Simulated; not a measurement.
CrWN2:

```
CELL_PARAMETERS angstrom
1.42846 0.82472 5.32955
-1.42846 0.82472 5.32955
0.00000 -1.64944 5.32955
ATOMIC_POSITIONS crystal
W 0.00161 0.00161 0.00161
Cr 0.16791 0.16791 0.16791
N 0.75263 0.75263 0.75263
N 0.58305 0.58305 0.58305
```

The cell comes from a database or a generator and needn't be the stable form of this composition.

Base run:

```yaml
Program: an electronic-structure code
Functional: LDA
Potentials_or_basis: built-in PAW
Cutoff: "420 eV (not typed: the program's choice for these potentials)"
k_mesh: 11 × 11 × 11
Occupations: fermi-dirac, width 0.05 eV
Spin: collinear spin, ferromagnetic start
Starting_moments: "[0.0, 3.0, 0.0, 0.0] μB"
Hubbard_terms: Cr d U = 3 eV, W d U = 3 eV
```

Its results: band gap on the k mesh none (metal or under the smearing width); pressure 1.1 GPa; net moment 3.46 μB per cell; site moments W +0.11; Cr +2.76; N -0.04, -0.00 μB; largest force 0.922 eV/Å.

The run is repeated on the same cell with these changes: hubbard terms from Cr d U = 3 eV, W d U = 3 eV to Cr d U = 1 eV, W d U = 1 eV. What comes out?

Band gap on the k mesh none (metal or under the smearing width); pressure -8.8 GPa; net moment 2.60 μB per cell; site moments W +0.05; Cr +2.12; N -0.00, +0.02 μB; largest force 0.541 eV/Å.

Caveats: the magnetic or orbital state may not be the lowest; spin-orbit coupling is left out, which moves the levels of the heavy elements; a cell with one magnetic atom can't hold antiferromagnetic order, which such compounds often take; the PAW data sets come from PBE, with cores solved anew for the run's functional, which leaves a small shift of forces and pressure.

Run times: of two timed runs behind this (LDA+U band structure; inputs of 4 atoms), the shorter took 74 s of wall time and the longer 3.9 min, on 2 threads of Intel Xeon Platinum 8488C (Sapphire Rapids). Launch command: `dft run input.yaml --threads 2 --pin off --max-ram 5632MiB --backend cpu --events-out ev --progress --plain --runs-dir out`. The hosts were shared, so the times are rough. The program was a development build.
